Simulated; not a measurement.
**Choice of functional: ThSb**

```
CELL_PARAMETERS angstrom
0.00000 3.15900 3.15900
3.15900 0.00000 3.15900
3.15900 3.15900 0.00000
ATOMIC_POSITIONS crystal
Th 0.00000 0.00000 0.00000
Sb 0.50000 0.50000 0.50000
```

Atom numbers follow the list: Th1, Sb2.

Conventional cell: a = 6.318 Å, b = 6.318 Å, c = 6.318 Å, α = 90.00°, β = 90.00°, γ = 90.00°. Th (atom 1) has 6 Sb at 3.16 Å as nearest neighbours. Sb (atom 2) is surrounded by 6 Th at 3.16 Å.

The cell is COD entry 9008745, as deposited and not checked against the literature; nothing was relaxed.

No spin–orbit coupling, which matters for the heavy atoms here.

One fixed cell is solved with several functionals by frozen-core PAW, scalar-relativistically. A positive pressure means that the functional wants a larger cell.

The PAW files were made with PBE; their cores are remade for each functional.

Numerical set-up: a Γ-centred 10×10×10 k mesh, Fermi–Dirac smearing of 0.05 eV, cutoff 420 eV, no spin polarisation.

Cutoffs: PBE 420 eV, LDA 420 eV, PBEsol 420 eV, r²SCAN 500 eV.

Task: Order the settings by the pressure that they give at this fixed cell, lowest first.
A. PBEsol
B. PBE
C. r²SCAN
D. LDA

Result: D (-2.45 GPa), A (-0.95 GPa), B (2.08 GPa), C (2.40 GPa).

| setting | P (GPa) | lowest level at Γ above −25 eV, from the valence-band top or, without a gap, the Fermi level (eV) |
| --- | --- | --- |
| PBE | 2.08 | -18.01 |
| LDA | -2.45 | -18.01 |
| PBEsol | -0.95 | -17.98 |
| r²SCAN | 2.40 | -18.93 |

Cost: 4 timed runs behind this (inputs of 2 atoms) took 6.2 to 13 s of wall time each, on one thread (processor not recorded). The program was a development build.
